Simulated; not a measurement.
# Donors, acceptors and traps in AlGaN₂ (P-4m2)

Plane-wave DFT, PBE, scalar-relativistic PAW potentials, cutoff 420 eV, no spin-orbit coupling; collinear spin where a cell may carry moments. Host AlGaN₂ (P-4m2)*, Kohn–Sham gap 2.65 eV. Supercells of the given numbers of host atoms, atoms relaxed at the host's cell, one site and start each; cells this small leave errors of tenths of an eV. Charged cells carry image-charge and alignment terms; levels count from the valence band top. A star marks a structure that wasn't matched here to a measured phase, so it may never have been made and needn't be stable; unstarred phases aren't always the most stable ones.

```csv
defect,host atoms,levels between neighbouring charges (eV)
Al on a Ga site (a),32,"(+1/0) under the valence top, (0/-1) over the conduction bottom"
Fe on an Al site (c),32,"(+1/0) 0.46, (0/-1) 2.50"
Ga on an Al site (c),32,"(+1/0) under the valence top, (0/-1) over the conduction bottom"
In on an Al site (c),32,"(+1/0) under the valence top, (0/-1) over the conduction bottom"
O on a N site (g),32,"(+1/0) over the conduction bottom, (0/-1) over the conduction bottom"
Sb on a Ga site (a),32,"(+2/+1) 1.74, (+1/0) 2.27"
```

Problem. Which charge does each defect take with the Fermi level 0.1 eV inside either band edge, and what does it do to the carriers?

Solution. A charge q is lowest where E(q) + qE_F is least, so a level marks the Fermi energy at which two charges cost the same; where a level to a lower charge lies under the one before it, the charge between is skipped.
- Al on a Ga site (a): 0 near the valence top, 0 near the conduction bottom; neutral across this gap.
- Fe on an Al site (c): +1 near the valence top, -1 near the conduction bottom; amphoteric: it gives electrons in p-type and takes them in n-type material (the potential alignment is flagged as doubtful, which leaves tenths of an eV).
- Ga on an Al site (c): 0 near the valence top, 0 near the conduction bottom; neutral across this gap.
- In on an Al site (c): 0 near the valence top, 0 near the conduction bottom; neutral across this gap.
- O on a N site (g): +1 near the valence top, +1 near the conduction bottom; donor with its level within 0.2 eV of the conduction band or above it (the potential alignment is flagged as doubtful, which leaves tenths of an eV).
- Sb on a Ga site (a): +2 near the valence top, 0 near the conduction bottom; deep donor (the potential alignment is flagged as doubtful, which leaves tenths of an eV).

Only the charges computed compete, so others of either sign may be missing and a defect may be amphoteric. A level outside the gap means that the carrier costs less in a host band than on the defect. Shallow levels can't be resolved in cells this small, and a functional that widens the gap moves the band edges away from deep levels, so a level near an edge here may be deep in the real crystal.

Spin-orbit coupling, left out, matters for the members with heavy elements.

Cost: about 86 core-minutes for the runs cited, on Intel Xeon 6975P-C (Granite Rapids), Arm Neoverse V1, Arm Neoverse N1 (shared hosts).